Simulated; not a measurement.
CrB2: the effect of functional

The system is CrB2.

```
Cr B
1.0
     2.92986    0.00000    0.00000
    -1.46493    2.53733    0.00000
     0.00000    0.00000    3.02851
Cr B
1 2
Cartesian
  0.0000 0.0000 0.0000
  1.4649 0.8458 1.5143
  0.0000 1.6916 1.5143
```

The cell isn't the ideal one: volume scaled by 0.96.

Alike in all runs:

| Item | Value |
| --- | --- |
| Program | unnamed code |
| Task | single point |
| Potentials or basis | all-electron LAPW, scalar-relativistic |
| Basis error allowed | 0.002 eV/atom |
| k mesh | 10 × 10 × 9 |
| Occupations | fermi-dirac, width 0.05 eV |
| Spin | collinear spin, ferromagnetic start |
| Starting moments | [3.0, 0.0, 0.0] μB |

```tsv
functional	cutoff	pressure (GPa)	moment (μB)
LDA	307 eV (chosen from the basis error)	-10.3	0.58
PBEsol	303 eV (chosen from the basis error)	-1.3	0.93
r2SCAN	303 eV (chosen from the basis error)	?	?
```

**Question.** What does the run with functional r2SCAN give?

**Answer.** Pressure 12.0 GPa; moment 1.92 μB.

Caveats: a cell with one magnetic atom can't hold antiferromagnetic order, which such compounds often take.

Wall time of the runs with 3 atoms in the input: LDA single point, 3.9 s; PBEsol single point, 4.3 s; r2SCAN single point, 6.6 s. They ran on 4 threads of Intel Xeon 6975P-C (Granite Rapids). The times give a sense of scale, and aren't a controlled comparison. The hosts were shared, and the program was a development build.
